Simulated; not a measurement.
Input and command of a calculation (plane waves; scalar-relativistic PAW potentials unless the input names others):

```yaml
crystal:
  lattice:
    - [14.7, 0.0, 0.0]
    - [0.0, 15.0, 0.0]
    - [0.0, 0.0, 3.5094601805]
  atoms:
    - { symbol: "Y", position: [0.3124591726, 0.3160029744, 0.5], spin: 2.0 }
    - { symbol: "Y", position: [0.3122073461, 0.5582320803, 0.5] }
    - { symbol: "Y", position: [0.5593984862, 0.3159158087, 0.5] }
    - { symbol: "Y", position: [0.5564156363, 0.5554050166, 0.5] }
    - { symbol: Mg, position: [0.4328296917, 0.434159266, 0.0] }
    - { symbol: Mg, position: [0.4420636332, 0.6986171939, 0.0] }
    - { symbol: Mg, position: [0.702494607, 0.4432536215, 0.0] }
    - { symbol: Mg, position: [0.6821314269, 0.6784140385, 0.0] }
basis:
  ecutwfc: 420
kpoints:
  mp_grid: { grid: [1, 1, 9] }
hamiltonian:
  xc: pbe
scf:
  occupations: { method: gaussian, width: 0.05 }
  max_iter: 60
output:
  forces: true
  eigenvalues: true
  stress: true
```

```bash
dft run input.yaml --threads 4 --pin off --max-ram 9216MiB --backend cpu --events-out ev --progress --plain --runs-dir out
```

**Question.** Will this input run?

**Answer.** The program refuses it, because of a moment without spin polarisation (crystal.atoms[0].spin: not typed → 2.0). Without that key it is accepted.

Abridged log:
```
Error: inconsistent input (magnetization.spin_polarized): false but per-atom `spin:`, `per_species`, `initial_magnetization`, `magnetic_field`, or `spin_locking` is set
```